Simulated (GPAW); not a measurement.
# ZrRu (Pm-3m) in GPAW: equation of state

Aim: energy against volume of ZrRu in PBE, for its equilibrium volume and stiffness.

Everything below comes from runs of GPAW 26.7.0. Logs are shortened: lines on timing, memory, paths and dates and some standing lists are left out, and cuts for length are marked. The log counts tension as positive stress, the text compression.

### 1 Starting point

Symmetry: Pm-3m, No. 221, cubic system. The conventional cell has a = 3.253 Å, b = 3.253 Å, c = 3.253 Å, α = 90.00°, β = 90.00°, γ = 90.00°. Around Ru (site symmetry m-3m) lie 8 Zr at 2.82 Å. Around Zr (site symmetry m-3m) lie 8 Ru at 2.82 Å.

### 2 Equation of state, PBE

File run.py:

```python
from ase.eos import EquationOfState
from ase.io import Trajectory, read
from ase.units import GPa
from gpaw import GPAW, PW

atoms = read('ZrRu.xyz')

traj = Trajectory('eos.traj', 'w')
volumes, energies = [], []
for x in [0.94, 0.96, 0.98, 1.0, 1.02, 1.04, 1.06]:
    a = atoms.copy()
    a.set_cell(atoms.cell * x**(1 / 3), scale_atoms=True)
    calc = GPAW(mode=PW(600),
                xc='PBE',
                kpts={'size': (8, 8, 8), 'gamma': True},
                occupations={'name': 'fermi-dirac', 'width': 0.05},
                nbands=27,
                convergence={'density': 1e-05, 'energy': 1e-05},
                maxiter=150,
                txt=f'eos-{x:.2f}.txt')
    a.calc = calc
    energies.append(a.get_potential_energy(force_consistent=True))
    volumes.append(a.get_volume())
    p = -a.get_stress()[:3].mean() / GPa
    calc.write(f'eos-{x:.2f}.gpw')
    traj.write(a)
    print(f'{x:.2f} {volumes[-1]:10.4f} A^3 {energies[-1]:14.6f} eV {p:9.3f} GPa', flush=True)

v0, e0, B = EquationOfState(volumes, energies, eos='birchmurnaghan').fit()
print(f'V0 = {v0:.4f} A^3, E0 = {e0:.6f} eV, B0 = {B / GPa:.2f} GPa')
```

File ZrRu.xyz:

```xyz
2
Lattice="3.2530000000 0.0000000000 0.0000000000 0.0000000000 3.2530000000 0.0000000000 0.0000000000 0.0000000000 3.2530000000" Properties=species:S:1:pos:R:3 pbc="T T T"
Ru     0.0000000000      0.0000000000      0.0000000000
Zr     1.6265000000      1.6265000000      1.6265000000
```

Potentials or basis: GPAW PAW data sets (gpaw-data 1.2.1), pw.

Launch:

```
$ OMP_NUM_THREADS=1 python run.py
```

The program printed:

```text
__  _  _
 | _ |_)|_||  |
 |__||  | ||/\| - 26.7.0

Input parameters:
  mode=PW(ecut=600.0),
  convergence={'density': 1e-05, 'energy': 1e-05},
  kpts=MonkhorstPack(size=(8, 8, 8), gamma=True),
  maxiter=150,
  nbands=27,
  occupations=Occupations(name='fermi-dirac', width=0.05),
  xc=XC(name='PBE')

Diagonalizing LCAO Hamiltonian
Converting LCAO to pw mode
   .-------.
  /|       |
 * |       |
 | |  Zr   |
 | .-------.
 |/       /
 Ru------*

Atoms  # Å, Bohr magnetons
|   | symbol |        x |        y |        z |    initial magnetic moments |
|---|--------|----------|----------|----------|-----------------------------|
| 0 |     Ru | 0.000000 | 0.000000 | 0.000000 | ( 0.0000,  0.0000,  0.0000) |
| 1 |     Zr | 1.593297 | 1.593297 | 1.593297 | ( 0.0000,  0.0000,  0.0000) |

Unit cell  # Å
| periodic |        x |        y |        z |  lengths |    angles |
|----------|----------|----------|----------|----------|-----------|
|      yes | 3.186594 | 0.000000 | 0.000000 | 3.186594 | 90.000000 |
|      yes | 0.000000 | 3.186594 | 0.000000 | 3.186594 | 90.000000 |
|      yes | 0.000000 | 0.000000 | 3.186594 | 3.186594 | 90.000000 |

Number of symmetries: 48
Symmetry operations  # r_c * U_cc + t_c -> r_c
|    | kind |            matrix            |
|----|------|------------------------------|
|  0 |  E   |  1, 0, 0,  0, 1, 0,  0, 0, 1 |
|  1 |  σ   |  1, 0, 0,  0, 1, 0,  0, 0,-1 |
|  2 |  σ   |  1, 0, 0,  0, 0, 1,  0, 1, 0 |
|  3 |  C4  |  1, 0, 0,  0, 0, 1,  0,-1, 0 |
|  4 |  C4  |  1, 0, 0,  0, 0,-1,  0, 1, 0 |
|  5 |  σ   |  1, 0, 0,  0, 0,-1,  0,-1, 0 |
|  6 |  σ   |  1, 0, 0,  0,-1, 0,  0, 0, 1 |
|  7 |  C2  |  1, 0, 0,  0,-1, 0,  0, 0,-1 |
|  8 |  σ   |  0, 1, 0,  1, 0, 0,  0, 0, 1 |
|  9 |  C2  |  0, 1, 0,  1, 0, 0,  0, 0,-1 |
| 10 |  C3  |  0, 1, 0,  0, 0, 1,  1, 0, 0 |
| 11 |  S6  |  0, 1, 0,  0, 0, 1, -1, 0, 0 |
| 12 |  S6  |  0, 1, 0,  0, 0,-1,  1, 0, 0 |
| 13 |  C3  |  0, 1, 0,  0, 0,-1, -1, 0, 0 |
| 14 |  C4  |  0, 1, 0, -1, 0, 0,  0, 0, 1 |
| 15 |  S4  |  0, 1, 0, -1, 0, 0,  0, 0,-1 |
| 16 |  C3  |  0, 0, 1,  1, 0, 0,  0, 1, 0 |
| 17 |  S6  |  0, 0, 1,  1, 0, 0,  0,-1, 0 |
| 18 |  σ   |  0, 0, 1,  0, 1, 0,  1, 0, 0 |
| 19 |  C4  |  0, 0, 1,  0, 1, 0, -1, 0, 0 |
| 20 |  C2  |  0, 0, 1,  0,-1, 0,  1, 0, 0 |
| 21 |  S4  |  0, 0, 1,  0,-1, 0, -1, 0, 0 |
| 22 |  S6  |  0, 0, 1, -1, 0, 0,  0, 1, 0 |
| 23 |  C3  |  0, 0, 1, -1, 0, 0,  0,-1, 0 |
| 24 |  S6  |  0, 0,-1,  1, 0, 0,  0, 1, 0 |
| 25 |  C3  |  0, 0,-1,  1, 0, 0,  0,-1, 0 |
| 26 |  C4  |  0, 0,-1,  0, 1, 0,  1, 0, 0 |
| 27 |  σ   |  0, 0,-1,  0, 1, 0, -1, 0, 0 |
| 28 |  S4  |  0, 0,-1,  0,-1, 0,  1, 0, 0 |
| 29 |  C2  |  0, 0,-1,  0,-1, 0, -1, 0, 0 |
| 30 |  C3  |  0, 0,-1, -1, 0, 0,  0, 1, 0 |
| 31 |  S6  |  0, 0,-1, -1, 0, 0,  0,-1, 0 |
| 32 |  C4  |  0,-1, 0,  1, 0, 0,  0, 0, 1 |
| 33 |  S4  |  0,-1, 0,  1, 0, 0,  0, 0,-1 |
| 34 |  S6  |  0,-1, 0,  0, 0, 1,  1, 0, 0 |
| 35 |  C3  |  0,-1, 0,  0, 0, 1, -1, 0, 0 |
| 36 |  C3  |  0,-1, 0,  0, 0,-1,  1, 0, 0 |
| 37 |  S6  |  0,-1, 0,  0, 0,-1, -1, 0, 0 |
| 38 |  σ   |  0,-1, 0, -1, 0, 0,  0, 0, 1 |
| 39 |  C2  |  0,-1, 0, -1, 0, 0,  0, 0,-1 |
| 40 |  σ   | -1, 0, 0,  0, 1, 0,  0, 0, 1 |
| 41 |  C2  | -1, 0, 0,  0, 1, 0,  0, 0,-1 |
| 42 |  C2  | -1, 0, 0,  0, 0, 1,  0, 1, 0 |
| 43 |  S4  | -1, 0, 0,  0, 0, 1,  0,-1, 0 |
| 44 |  S4  | -1, 0, 0,  0, 0,-1,  0, 1, 0 |
| 45 |  C2  | -1, 0, 0,  0, 0,-1,  0,-1, 0 |
| 46 |  C2  | -1, 0, 0,  0,-1, 0,  0, 0, 1 |
| 47 |  i   | -1, 0, 0,  0,-1, 0,  0, 0,-1 |

BZ-sampling:
  Number of BZ points: 512
  Number of IBZ points: 35

  Monkhorst-Pack size: [8, 8, 8]
  Monkhorst-Pack shift: [0.0625, 0.0625, 0.0625]

K-points  # in reciprocal-cell coordinates
|     |                                coordinates |     weight |
|-----|--------------------------------------------|------------|
|   0 | (  0.00000000,   0.00000000,   0.00000000) | 0.00195312 |
|   1 | (  0.12500000,   0.00000000,   0.00000000) | 0.01171875 |
|   2 | (  0.12500000,   0.12500000,   0.00000000) | 0.02343750 |
|   3 | (  0.12500000,   0.12500000,   0.12500000) | 0.01562500 |
|   4 | (  0.25000000,   0.00000000,   0.00000000) | 0.01171875 |
|   5 | (  0.25000000,   0.12500000,   0.00000000) | 0.04687500 |
|   6 | (  0.25000000,   0.12500000,   0.12500000) | 0.04687500 |
|   7 | (  0.25000000,   0.25000000,   0.00000000) | 0.02343750 |
|   8 | (  0.25000000,   0.25000000,   0.12500000) | 0.04687500 |
|   9 | (  0.25000000,   0.25000000,   0.25000000) | 0.01562500 |
| ... |                                            |            |
|  34 | (  0.50000000,   0.50000000,   0.50000000) | 0.00195312 |

Plane wave coefficients: 1108
Cutoff: 600.0 eV

Spin-components: 1 (collinear spins)
Bands:           27
Projectors:      12
Spin-degeneracy: 2
Datatype:        complex128

Density:
  Valence electrons: 28.0
  Components: 1
  Grid points: [20 20 20]
  Charge: 0.0  # |e|

Potential:
  Grid points: [20 20 20]

species:
  Ru:
    name:    Ruthenium
    Z:       44.0
    valence: 16
    core:    28
    charge:  0.0  # [|e|]
    compensation charges:
      type: gauss
      rc: 0.39  # [Å]
      lmax: 2
    cutoffs:
      filter: 2.16  # [Å]
      core: 1.30  # [Å]
    projectors
    | kind |    occ | energy [eV] | rcut [Å] |
    |------|--------|-------------|----------|
    |   4s |  2.000 |     -76.316 |    1.281 |
    |   5s |  1.000 |      -4.236 |    1.281 |
    |   4p |  6.000 |     -46.423 |    1.286 |
    |   5p |  0.000 |      -0.913 |    1.286 |
    |   4d |  7.000 |      -5.203 |    1.254 |
    |    d |        |      22.008 |    1.254 |

    Using partial waves for Ru as LCAO basis

  Zr:
    name:    Zirconium
    Z:       40.0
    valence: 12
    core:    28
    charge:  0.0  # [|e|]
    compensation charges:
      type: gauss
      rc: 0.40  # [Å]
      lmax: 2
    cutoffs:
      filter: 2.39  # [Å]
      core: 1.59  # [Å]
    projectors
    | kind |    occ | energy [eV] | rcut [Å] |
    |------|--------|-------------|----------|
    |   4s |  2.000 |     -54.478 |    1.323 |
    |   5s |  2.000 |      -4.438 |    1.323 |
    |   4p |  6.000 |     -32.467 |    1.334 |
    |   5p |  0.000 |      -1.470 |    1.334 |
    |   4d |  2.000 |      -3.600 |    1.244 |
    |    d |        |      23.611 |    1.244 |

    Using partial waves for Zr as LCAO basis

Reference energy: -221138.696218  # eV

eigensolver:
  PPCG
  Converge bands: occupied
  niter=2

density mixing:
  MSR1-Mixer
  Pratt-step length: 0.05
  Maximum mixing coefficient: 0.75
  Old densities: 10
  SVD Regularization: 0.005
  Good broyden scale: 1.0
  Trust region scale: 1.0
  Backstep threshold: 4.0
  History deletion threshold: 6.0
  Fourier metric: weight=20.0, sigma=0.015

occupation numbers:
  Fermi-Dirac:
    width: 0.0500  # eV

poisson solver:
  ecut: 4800.0  # eV

xc functional:
  name: PBE with 2 nearest neighbor stencil

convergence criteria:
- Maximum integral of absolute [dens]ity change: 1e-05 electrons / valence electron
- Maximum [total energy] change in last 3 cyles: 1e-05 eV / valence electron
- Maximum integral of absolute [eigenst]ate change: 4e-08 eV^2 / valence electron
maximum number of iterations: 150

SCF iterations
|iter     | |      energy | eigst |  dens |
|---------|-|-------------|-------|-------|
|iter:   1| |  -19.387427 | +0.26 |       |
|iter:   2| |  -18.851313 | -2.15 | -1.07 |
|iter:   3| |  -18.166021 | -1.99 | -1.17 |
|iter:   4| |  -18.074799 | -2.50 | -1.54 |
|iter:   5| |  -18.061215 | -3.04 | -1.82 |
|iter:   6| |  -18.063651 | -3.78 | -2.26 |
|iter:   7| |  -18.062955 | -5.00 | -2.70 |
|iter:   8| |  -18.062966 | -6.64 | -3.54 |
|iter:   9| |  -18.062968c| -7.95c| -4.32 |
|iter:  10| |  -18.062968c| -8.11c| -5.13c|

Converged in 10 steps
Energy contributions relative to reference atoms: (reference = -221138.696218)

Energy contributions:
  Kinetic:          12.360092
  Coulomb:         -14.366032
  Zero:              0.126922
  External:          0.000000
  Xc:              -16.180788
  Entropy:          -0.006323
  Spinorbit:         0.000000
  ----------------------------
  Free energy:     -18.066130
  Extrapolated:    -18.062968

dipole moment: (-11.086858, -11.086858, -11.086858)  # |e|*Ang

Fermi level: 12.799
Eigenvalues  # (at kpt = [0.000, 0.000, 0.000])
| band index |      eig [eV] | occ [0-2] |
|------------|---------------|-----------|
|          0 |       -59.862 |     2.000 |
|        ... |               |           |
|          6 |       -13.790 |     2.000 |
|          7 |       -13.790 |     2.000 |
|          8 |         5.871 |     2.000 |
|          9 |         7.534 |     2.000 |
|         10 |         7.534 |     2.000 |
|         11 |        11.010 |     2.000 |
[... 8 lines left out ...]
|         20 |        21.767 |     0.000 |
|         21 |        21.767 |     0.000 |
|        ... |               |           |
|         26 |        32.666 |     0.000 |

No gap
No difference between direct/indirect transitions

Stress tensor  # eV/Ang^3
|         x |         y |         z |
|-----------|-----------|-----------|
| -0.096186 |  0.000000 |  0.000000 |
|  0.000000 | -0.096186 |  0.000000 |
|  0.000000 |  0.000000 | -0.096186 |

# Writing to eos-0.94.gpw (mode='')
```

It took 2.2 min on 1 thread of Arm Neoverse V1, shared host; peak memory 0.19 GiB.

Results:

```
Equilibrium volume                      : 17.42 Å³/atom
Bulk modulus                            : 181 GPa
Pressure derivative of the bulk modulus : 4.4
```

Energy against volume, from the lowest point:
```tsv
volume (Å³/atom)	energy (meV/atom)
16.179	55.91
16.523	27.73
16.867	9.70
17.212	0.75
17.556	0.00
17.900	6.58
18.244	19.81
```
